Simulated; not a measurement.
## Ideal shear of a crystal plane in GaN

These are results of an electronic-structure code, DFT r2SCAN, scalar-relativistic, plane waves, PAW, not measurements. Cutoff 500 eV, Γ-centred 10×10×2 k-points, Gaussian smearing of 0.05 eV. No spin polarisation. Energies are free energies at this smearing, counted from the undisturbed cell; pressure is positive in compression.

The undisturbed cell (as given, not relaxed at this level; it stands at -1.2 GPa; this zinc-blende form isn't the usual structure):

```
CELL_PARAMETERS angstrom
2.25350 -2.25350 0.00000
2.25350 0.00000 -2.25350
9.01400 9.01400 9.01400
ATOMIC_POSITIONS crystal
Ga 0.66667 0.66667 0.06247
Ga 0.00000 0.00000 0.89580
Ga 0.33333 0.33333 0.22913
Ga 0.66667 0.66667 0.56247
Ga 0.00000 0.00000 0.39580
Ga 0.33333 0.33333 0.72913
N 0.66667 0.66667 0.43747
N 0.00000 0.00000 0.27080
N 0.33333 0.33333 0.60413
N 0.66667 0.66667 0.93747
N 0.00000 0.00000 0.77080
N 0.33333 0.33333 0.10413
```

The cut lies on the cell's a–b face, a (1 -1 1) plane (indices in the standard cell, whose axes needn't be the Cartesian ones shown) of area 8.80 Å², between layers 1.95 Å apart. Vector c is tilted by f times 1·a + 1·b (length 5.520 Å) with the atoms' Cartesian places fixed: one unrelaxed fault a cell. The traction is dγ/du, the slope of γ against the slip u in Å.

| f | γ (mJ/m²) | traction (GPa) |
| --- | --- | --- |
| 0.0000 | 0 | 0.0 |
| 0.0833 | 405 | 18.3 |
| 0.1667 | 1657 | 34.0 |
| 0.2500 | 3195 | 28.2 |
| 0.3333 | 3881 | 0.0 |
| 0.4167 | 3368 | -18.0 |
| 0.5000 | 2583 | -13.3 |
| 0.5833 | 2256 | -1.3 |
| 0.6667 | 2294 | 0.0 |
| 0.7500 | 2021 | -13.0 |
| 0.8333 | 1185 | -20.9 |
| 0.9167 | 336 | -14.0 |

Read off the first barrier and the stress needed to climb it, and compare with Frenkel's sinusoid.

The first sampled maximum lies at f = 0.333, a slip of 1.84 Å, with γ ≈ 3881 mJ/m², which stands in for the unstable fault energy γ_us, and the steepest sampled slope before it is 34.0 GPa. A sinusoid γ = γ_us sin²(πu/λ) with its maximum there has λ = 3.68 Å and a largest slope πγ_us/λ = 33.1 GPa (1 mJ/m² per Å = 0.01 GPa). The stand-in is too high: a rotation axis of order three or more passes through this point, so the curvature is the same in every direction of the plane and the point is a peak of the γ-surface, which slip goes round.

Is there a metastable fault on this line?

The samples dip to a local minimum of 2256 mJ/m² at f = 0.583. It lies off the rotation axes, between two maxima that lie on them, so it is most likely the pass between two peaks of the γ-surface: a saddle for slip across the line, a better estimate of γ_us, and no metastable fault.

The cut is rigid; relaxing the faces lowers these energies and usually the stresses. The start isn't at rest at this level: it stands under -1.2 GPa with forces up to 0.00 eV/Å, so these aren't the figures of the relaxed crystal.

Cost: 12 runs of about 23 core-minutes in all, on Arm Neoverse V1 (shared hosts).